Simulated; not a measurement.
# How much do the gradients of KSbO3 depend on the method?

Cell: a computed structure from the Materials Project (it need not be an observed phase), atoms as given.

Space group Fd-3m:1 (No. 227); a = 10.6287 Å.

```
site  Wyckoff  site symmetry       x       y       z
   K      16c           .-3m  0.3750  0.6250  0.8750
  Sb      16d           .-3m  0.3750  0.1250  0.8750
   O      48f           2.mm  0.2500  0.2500  0.9458
```

One atom of each set is listed; the run and its k-mesh use a cell of 20 atoms with edges of 7.52, 7.52, 7.52 Å.

First run. Level of theory: DFT, PBE, plane waves and PAW, scalar-relativistic, 420 eV cutoff, Γ-centred 4×4×4 k-points, Fermi–Dirac smearing 0.02 eV.

```tsv
site	V_zz (10²¹ V/m²)	η
K	8.57	0.00
Sb	-2.16	0.00
O	12.60	0.51
```

Second run. The same atoms and settings, except that the functional is r2SCAN and the cutoff is 500 eV.

Task: Given the first result, estimate the second.

Result: 

| site | V_zz | η | change of V_zz |
| --- | --- | --- | --- |
| K | 8.89 | 0.00 | +0.32 |
| Sb | -2.13 | 0.00 | +0.03 |
| O | 12.66 | 0.51 | +0.06 |

The largest change of V_zz is on K, from 8.57 to 8.89. In per cent, |V_zz| changes by +4 on K, -1 on Sb, 0 on O (all sites that start above 0.5).

With these PAW files V_zz is typically within 2 to 3 % of all-electron values, but misses above 10 % occur on Sb.
For the first run: Without spin–orbit coupling (the program notes it for Sb) the gradients can shift by some per cent, and by up to a factor of two, as the program warns.
For the second run: At this cell the r2SCAN pressure is -5 GPa, so with r2SCAN the cell would shrink if it were relaxed. The entry's cell may itself be off. The largest force is 0.4 eV/Å, so the atoms aren't at the calculated equilibrium and relaxing them would move these values. Without spin–orbit coupling (the program notes it for Sb) the gradients can shift by some per cent, and by up to a factor of two, as the program warns.

Of two timed runs behind this (inputs of 20 atoms), the shorter needed 25 s of wall time and the longer 51 s, on one thread of Intel Xeon Platinum 8375C (Ice Lake). Launch command: `dft run input.yaml --threads 1 --pin off --max-ram 2560MiB --backend cpu --events-out ev --progress --plain --runs-dir out`. The hosts were shared, so the times are rough. The program was a development build.
